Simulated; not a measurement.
A single layer of AlClO after relaxation:

```
CELL_PARAMETERS angstrom
3.15242 0.00000 0.00000
0.00000 3.63622 0.00000
0.00000 0.00000 36.03278
ATOMIC_POSITIONS crystal
Cl 0.00000 0.00000 0.43025
Al 0.50000 0.00000 0.47694
O 0.50000 0.50000 0.48915
O 0.00000 0.00000 0.51085
Al 0.00000 0.50000 0.52306
Cl 0.50000 0.50000 0.56975
```

Level of theory: DFT PBE+D3(BJ), scalar-relativistic, plane waves, PAW. Settings: cutoff 420 eV, Γ-centred mesh 8×6×1 on the computed 6-atom cell, Gaussian smearing of 0.02 eV; no spin polarisation. No periodic images along c.

```yaml
Band_gap_on_the_sampled_k_points: 5.88 eV
Least_direct_gap: 6.14 eV
Ionisation_potential_from_the_Kohn-Sham_band_edge: 7.85 eV
Electron_affinity_from_the_Kohn-Sham_band_edge: 1.98 eV
Bader_charges_e: Cl1 -0.81, Al2 2.51, O3 -1.70, O4 -1.70, Al5 2.51, Cl6 -0.81
```

The PBE+D3(BJ) single point behind this (6 atoms in its input) needed 92 s on one thread (processor not recorded). The program was a development build.
